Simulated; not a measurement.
# TmPd3: single run

Launch command:

```bash
dft run input.yaml --threads 1 --pin off --max-ram 2560MiB --backend cpu --events-out ev --progress --plain --runs-dir out
```

input.yaml:

```yaml
crystal:
  lattice:
    - [4.09681742, 0.0, 0.0]
    - [0.0, 4.09681742, 0.0]
    - [0.0, 0.0, 4.09681742]
  atoms:
    - { symbol: Pd, position: [0.0, 0.5, 0.5], spin: 2.0 }
    - { symbol: Pd, position: [0.5, 0.0, 0.5] }
    - { symbol: Pd, position: [0.5, 0.5, 0.0] }
    - { symbol: Tm, position: [0.0, 0.0, 0.0], spin: 2.0 }
kpoints:
  mp_grid: { grid: [5, 5, 5], shift: [0, 0, 0] }
scf:
  occupations: { method: fermi_dirac, width: 0.0768 }
  max_iter: 80
hamiltonian:
  pseudopotentials: { kind: paw }
  xc: pbe
  hubbard:
    projectors: all-electron-ortho-atomic
    sites:
      - { species: Pd, l: d, u_eff: 3.02 }
      - { species: Tm, l: f, u_eff: 7.21 }
basis:
  ecutwfc: 420
output:
  forces: true
  stress: true
  eigenvalues: true
```

Origin of the cell: a database entry, scaled a little.

Output:

```
Error: inconsistent input (magnetization.spin_polarized): false but per-atom `spin:`, `per_species`, `initial_magnetization`, `magnetic_field`, or `spin_locking` is set
```

Q: What went wrong?

A: It holds a moment without spin polarisation: `magnetization` left out; `crystal.atoms[0].spin` typed as 2.0. The program refused the input.

The run behind this (4 atoms in its input) lasted 0.02 s of wall time on one thread (processor not recorded). The program was a development build.
